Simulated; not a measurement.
# MgCl2 (P-3m1)

The calculation used DFT PBE+D3(BJ), scalar-relativistic, plane waves, PAW.

Settings: cutoff 420 eV, Γ-centred mesh 9×9×4 on the computed 3-atom cell, Gaussian smearing of 0.02 eV; no spin polarisation.

The structure is relaxed at this level of theory with its symmetry kept. This form isn't the usual stable structure of the compound.

```
CELL_PARAMETERS angstrom
3.62370 0.00000 0.00000
-1.81185 3.13822 0.00000
0.00000 0.00000 5.85860
ATOMIC_POSITIONS crystal
Mg 0.00000 0.00000 0.00000
Cl 0.33333 0.66667 0.23500
Cl 0.66667 0.33333 0.76500
```

**Question.** Kohn–Sham band gap?

**Answer.** 5.54 eV, direct at Γ.

**Question.** Löwdin character of the top 1 eV of the valence band?

**Answer.** Cl 3p 99 %.

**Question.** Löwdin character of the lowest 1 eV of the conduction band?

**Answer.** Mg 3s 65 %, Cl 3s 17 %, Cl 3p 14 %, unprojected 4 %.

**Question.** Electron masses at the edge by Cartesian direction of the standard setting (m_e; degenerate bands sorted by energy; no spin-orbit coupling)?

**Answer.** x: 0.35; y: 0.35; z: 0.45.

**Question.** Hole masses at the edge by Cartesian direction of the standard setting (m_e; degenerate bands sorted by energy; no spin-orbit coupling)?

**Answer.** x: 17; y: 17; z: 0.45.

**Question.** Electronic dielectric constant xx, yy, zz of the standard setting (independent particles)?

**Answer.** 3.3, 3.3, 3.2.

**Question.** Bader charges (e)?

**Answer.** Mg (1 in the cell) 1.70, Cl (2 in the cell) -0.85.

An odd mesh misses points on the zone edge, so a gap read on it can be too wide.

Cost: 3 of the runs behind this (inputs of 3 atoms) took 3 to 57 s of wall time each, on one thread of Arm Neoverse V1. For example: PBE+D3(BJ) single point, 22 s. Launch command: `dft run input.yaml --threads 1 --pin off --max-ram 2560MiB --backend cpu --events-out ev --progress --plain --runs-dir out`. The hosts were shared, and the program was a development build.
